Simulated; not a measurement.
**Polymorphs of TaC**

The calculation used an electronic-structure code, DFT PBE, scalar-relativistic, plane waves, PAW. Settings: cutoff 420 eV, Γ-centred meshes no coarser than 0.19 Å⁻¹ for metals and 0.3 Å⁻¹ for insulators (2π included), Gaussian smearing.

These are static lattice energies at zero pressure. Larger cells and other orderings weren't all tried, so the list isn't exhaustive. The k mesh leaves about 4 meV/atom of noise in metals. Spin–orbit coupling is left out. No run is spin-polarised.

| # | started from | space group | atoms | V (Å³/atom) | ΔE (meV/atom) | gap on mesh (eV) |
| --- | --- | --- | --- | --- | --- | --- |
| 1 | database cell | Fm-3m (No. 225) | 2 | 11.2 | 0 | 0.00 |
| 2 | nickel arsenide type | P6_3/mmc (No. 194) | 4 | 11.8 | 351 | 0.00 |
| 3 | zinc blende type | F-43m (No. 216) | 2 | 14.1 | 524 | 0.00 |
| 4 | sites of a reported TlS cell, changed | I4/mcm (No. 140) | 8 | 11.2 | 1012 | 0.00 |
| 5 | CuAu (L1_0) type, changed | Pm-3m (No. 221) | 2 | 10.9 | 1047 | 0.00 |

The lowest structure: Space group Fm-3m (No. 225), cubic, a = 4.475 Å. Around Ta lie 6 C at 2.24 Å; C has 6 Ta at 2.24 Å. Its energy against the elements is -0.60 eV/atom. The zero of energy is the lowest elemental structures computed at the same level; no fitted shifts are applied.

```xyz
2
Lattice="0.0000 2.2376 2.2376 2.2376 0.0000 2.2376 2.2376 2.2376 0.0000" Properties=species:S:1:pos:R:3 pbc="T T T"
Ta    0.0000    0.0000    0.0000
C     2.2376    2.2376    2.2376
```

The second: Space group P6_3/mmc (No. 194), hexagonal, a = 3.131 Å, c = 5.560 Å. Around Ta lie 6 C at 2.28 Å; around C lie 6 Ta at 2.28 Å.

Run times: 13 of the runs behind this took 2.5 s to 6.6 min of wall time each (median 19 s), on 1 to 4 threads of various Arm Neoverse and Intel Xeon processors (where recorded). Some hosts were shared, and the program was a development build.
